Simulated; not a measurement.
**Ag3Au: single point with PBEsol**

Ag3Au:

```
Au Ag
1.0
     4.11109    0.00000    0.00000
     0.00000    4.11109    0.00000
     0.00000    0.00000    4.11109
Au Ag
1 3
Cartesian
  -0.0134 -0.0464 0.0295
  2.0803 2.0441 0.0410
  -0.0181 2.0147 2.0258
  2.0453 -0.0119 2.0499
```

The cell comes from a database or a generator and needn't be the stable form of this composition.

The cell isn't the ideal one: atoms moved at random, drawn with an rms of 0.05 Å.

```json
{
  "Program": "unnamed code",
  "Task": "single point",
  "Functional": "PBEsol",
  "Potentials or basis": "all-electron LAPW, scalar-relativistic",
  "Cutoff": "253 eV (chosen from the basis error)",
  "Basis error allowed": "0.001 eV/atom",
  "k mesh": "7 × 7 × 7",
  "Occupations": "fermi-dirac, width 0.05 eV",
  "Spin": "no spin polarisation"
}
```

* Pressure: -4.4 GPa
* Largest force: 0.370 eV/Å
* Band gap on the k mesh: none (metal or under the smearing width)

Forces in eV/Å, atoms in the order of the input:
```
Au   0.115  0.104 -0.262
Ag  -0.203 -0.086 -0.296
Ag   0.130  0.045  0.335
Ag  -0.042 -0.063  0.223
```

Stress tensor (GPa, compression positive):
```
-4.41  0.06  0.10
 0.06 -4.43 -0.03
 0.10 -0.03 -4.46
```

Levels at points of the mesh, in eV from the Fermi level:
| k point | band 48 | band 49 | band 50 | band 51 | band 52 | band 53 |
| --- | --- | --- | --- | --- | --- | --- |
| (0.00, 0.00, 0.00) | -2.02 | -2.02 | 1.55 | 1.56 | 1.56 | 5.42 |

It took 5.1 min on 2 threads of Arm Neoverse V1 (shared host), peak memory 1.5 GiB.

The run has no spin-orbit coupling, so splittings on Au are missing.
